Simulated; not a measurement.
**MoSe$_{2}$: all-electron results**

```
CELL_PARAMETERS angstrom
1.64600 0.95032 6.46400
-1.64600 0.95032 6.46400
0.00000 -1.90064 6.46400
ATOMIC_POSITIONS crystal
Mo 0.66670 0.66670 0.66670
Se 0.25037 0.25037 0.25037
Se 0.41670 0.41670 0.41670
```

Atom numbers follow the list: Mo1, Se2, Se3.

The geometry is COD entry 1528933, unchecked; take it as a test cell.

Levels of theory: DFT, LDA, all-electron LAPW, scalar-relativistic; DFT, LDA, PAW with the program's default frozen-core files, scalar-relativistic.

For LAPW: a Γ-centred 13×13×13 k mesh, Fermi–Dirac smearing of 0.08 eV, basis error target 1 meV/atom, no spin polarisation. PAW takes a cutoff of 420 eV at this cell (files made with PBE, cores remade for this functional). The runs share mesh, smearing and spin set-up. Values come from LAPW unless marked.

```yaml
Löwdin_charges_with_0.17_e_of_the_cell_spilling_out_of_the_atomic_basis_so_their_sizes_and_signs_hang_on_that_basis: Mo1 0.19, Se2 -0.01, Se3 -0.01 e
Band_gap: 0.84 eV, indirect from T (-0.5, -0.5, -0.5) to the line Γ–S0 (0, 0.341, -0.341)
Largest_force: 0.603 eV/Å on Se2
Pressure_at_this_cell: 0.33 GPa
Volume_per_atom: 20.22 Å³
```

Question: Predict this quantity. Bader charges (from the PAW run).

Answer: Mo1 +0.92, Se2 -0.46, Se3 -0.46 e.

Question: Predict this quantity. Smallest direct gap on the path.

Answer: 1.44 eV.

Question: Give the computed value. Stress xx, yy, zz (compression positive).

Answer: -1.29, -1.29, 3.56 GPa.

Of two timed runs behind this (inputs of 3 atoms), the shorter needed 66 s of wall time and the longer 4 min, on one thread of Intel Xeon Platinum 8488C (Sapphire Rapids). Launch command: `dft run input.yaml --threads 1 --pin off --max-ram 6144MiB --backend cpu --events-out ev --progress --plain --runs-dir out`. The hosts were shared, and the program was a development build.
